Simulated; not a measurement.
## Ba2NCl: tuning --threads

Input of the first run (--threads 56); the others differ in this setting and in those tied to it:

input.yaml

```yaml
crystal:
  lattice:
    - [4.1322631986, 0.0, 0.0]
    - [-2.0661315993, 3.5786449051, 0.0]
    - [0.0, 0.0, 27.9584231797]
  atoms:
    - { symbol: Ba, position: [0.6666666667, 0.3333333333, 0.2682554718] }
    - { symbol: "N", position: [0.3333333333, 0.6666666667, 0.3214240983] }
    - { symbol: Ba, position: [0.0, 0.0, 0.3745927248] }
    - { symbol: Cl, position: [0.6666666667, 0.3333333333, 0.4581975749] }
    - { symbol: Ba, position: [0.3333333333, 0.6666666667, 0.5418024251] }
    - { symbol: "N", position: [0.0, 0.0, 0.5949710516] }
    - { symbol: Ba, position: [0.6666666667, 0.3333333333, 0.6481396781] }
    - { symbol: Cl, position: [0.3333333334, 0.6666666667, 0.7317445282] }
hamiltonian:
  xc: r2scan
  pseudopotentials: { kind: paw, source: jth }
kpoints:
  mp_grid: { grid: [6, 6, 1] }
scf:
  occupations: { method: methfessel_paxton, width: 0.1 }
output:
  forces: true
  eigenvalues: true
efield:
  axis: 3
  dipole_correction: true
  ramp_width: 0.04
```

Potentials or basis: JTH PAW.

The run is started by

```console
$ dft run input.yaml --threads 56 --pin off --max-ram 65536MiB --backend cpu --events-out ev --progress --plain --runs-dir out
```

Hardware: Arm Neoverse N1.

```tsv
--threads	energy less the last converged row (meV/atom)	SCF cycles	wall time (s)	peak memory (GiB)
56	0.00	32	21	7.7
32	0.00	50	37	7
16	0.00	46	59	6.6
8	timed out after 95 s	-	-	-
4	timed out after 130 s	-	-	-
2	timed out after 250 s	-	-	-
1	timed out after 510 s	-	-	-
```

Fastest here: 56 (21 s); slowest of those that converged: 16 (59 s). These are single runs, one after another on one machine, so differences under about a fifth mean little.

Caveat: this barium file gives pressures and gaps apart from those of other sets. Spin-orbit coupling is left out, which matters for the levels of Ba.
